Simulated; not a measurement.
Crystal: SnS.

```
CELL_PARAMETERS angstrom
0.00000 3.26514 3.26514
3.26514 0.00000 3.26514
3.26514 3.26514 0.00000
ATOMIC_POSITIONS crystal
Sn 0.00000 0.00000 0.00000
S 0.25000 0.25000 0.25000
```

Measurements of this composition are mostly on another form, of space group No. 62.

Base run:

* Program: an electronic-structure code
* Functional: HSE03
* Potentials or basis: built-in PAW
* Cutoff: 420 eV (not typed: the program's choice for these potentials)
* k mesh: 4 × 4 × 4
* Occupations: fermi-dirac, width 0.05 eV
* Spin: no spin polarisation

Its results: band gap on the k mesh 0.43 eV, indirect (least direct gap 1.04 eV); pressure -0.7 GPa.

Task: The run is repeated on the same cell with these changes: functional from HSE03 to r2SCAN0; cutoff from 420 eV (not typed: the program's choice for these potentials) to 500 eV (not typed: the program's choice for these potentials). What comes out?

Result: Band gap on the k mesh 1.20 eV, indirect (least direct gap 1.88 eV); pressure -1.1 GPa.

Caveats: spin-orbit coupling is left out, which moves the levels of the heavy elements; the PAW data sets come from PBE, with cores solved anew for the run's functional, which leaves a small shift of forces and pressure; the thresholds are loose for stress.

Wall-clock times with 2 atoms in the input: HSE03 band structure, 41 s; r2SCAN0 band structure, 44 s. They ran on one NVIDIA H100 GPU, with 2 threads of AMD EPYC 7R13 (Zen 3). Each time covers all that its run computed. The hosts were shared, and the program was a development build.
